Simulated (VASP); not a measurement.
# Ion-clamped dielectric tensor for 6 compounds in the zincblende structure

PBE, ion-clamped dielectric tensor and Born charges, VASP 6.6.1. Geometry: relaxed with this functional. Cutoff, mesh and other numerical settings are chosen for each system.

| System | k mesh | Ion-clamped dielectric constant, mean | Refractive index at zero frequency, mean |
|---|---|---|---|
| BN | 14 × 14 × 14 | 4.61 | 2.15 |
| GaN | 16 × 16 × 16 | 6.10 | 2.47 |
| SiC | 16 × 16 × 16 | 7.00 | 2.65 |
| InP | 14 × 14 × 14 | 14.01 | 3.74 |
| GaAs | 14 × 14 × 14 | 127.70 | 11.30 |
| MgTe | 16 × 16 × 16 | 5.50 | 2.34 |

Limits: the cell was relaxed beforehand at a higher cutoff and on a dense mesh; whether these settings would do for relaxing it wasn't tried; noted for InP, GaAs: this functional's small gap, on a mesh that holds the zone centre, inflates the dielectric response, so the values lie over the material's own; spin-orbit coupling is left out, which matters most with heavy elements.

## Input for BN

INCAR:
```
ALGO = Normal
EDIFF = 1E-8
ENCUT = 640
GGA = PE
ISMEAR = 0
KPAR = 2
LASPH = True
LCHARG = False
LEPSILON = True
LREAL = False
LWAVE = False
NELM = 120
PREC = Accurate
SIGMA = 0.02
```

KPOINTS:
```
Automatic mesh
0
Gamma
  14 14 14
  0 0 0
```

POSCAR:
```
BN
1.0
    0.0000000000      1.8123932635      1.8123932635
    1.8123932635      0.0000000000      1.8123932635
    1.8123932635      1.8123932635      0.0000000000
N B
1 1
Direct
    0.2500000000      0.2500000000      0.2500000000
    0.0000000000      0.0000000000      0.0000000000
```

Commands:
```
cat potpaw_PBE.64/N/POTCAR potpaw_PBE.64/B/POTCAR > POTCAR
mpirun -np 2 vasp_std > vasp.out
```

Time and hardware: 6 timed runs behind this (inputs of 2 atoms) took 50 s to 9.4 min of wall time each (median 7 min), on 2 MPI ranks of various AMD EPYC and Intel Xeon processors. The hosts were shared with other jobs, which can slow a run.
